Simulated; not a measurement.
## What DFT gives for FeClO

```
Fe Cl O
1.0
     7.45435    0.00000    0.00000
     0.00000    7.60343    0.00000
     0.00000    0.00000    3.27991
Fe Cl O
4 4 4
Direct
  0.00000 0.09700 0.50000
  0.50000 0.09700 0.50000
  0.25000 0.90300 0.00000
  0.75000 0.90300 0.00000
  0.00000 0.30500 0.00000
  0.50000 0.30500 0.00000
  0.25000 0.69500 0.50000
  0.75000 0.69500 0.50000
  0.00000 0.91700 0.00000
  0.50000 0.91700 0.00000
  0.25000 0.08300 0.50000
  0.75000 0.08300 0.50000
```

Level: PBE, with U_eff = 5.17 eV on Fe d (all-electron-ortho-atomic projectors), collinear spin; 420 eV; 3×3×6 Γ-centred mesh; gaussian occupations (width 0.0208 eV); the program, fixed geometry.

Magnetic state (reached from a saved solution, and it need not be the lowest): Fe1 up, Fe2 down, Fe3 down, Fe4 up.

(1) What do density and ELF say about some of the short contacts?

(2) Give the Bader charges.

(3) Give the spin moments.

(4) Is there a gap, and of what kind?

Origin: a database entry at a rescaled volume. Caveats: atoms or cell far from equilibrium; gaps of Fe, Co and Ni magnets come out low on these datasets.

It took 110 s on 2 threads of Intel(R) Xeon(R) 6975P-C (Granite Rapids), on a shared host, peak memory 1.9 GiB, starting from a saved density. The time holds forces, stress, Bader, DOS, bands, ELF.

## Answers

(1) Fe–O at 1.87 Å: least valence density 0.82 e/Å³ and ELF 0.21 there. Cl–Fe at 2.28 Å: least valence density 0.55 e/Å³ and ELF 0.23 there. Both are smooth PAW fields, read partly inside the augmentation spheres.

(2) Bader charges in e: Fe +1.75, Cl -0.54, O -1.21. In the mean Fe gives up most and O takes most.

(3) Fe1 +4.09, Fe2 -4.09, Fe3 -4.09, Fe4 +4.09 μB of spin moment in Bader basins; net size 0.00 μB a cell.

(4) The gap is 1.97 eV, indirect or between spins (the least direct gap found is 1.98 eV).
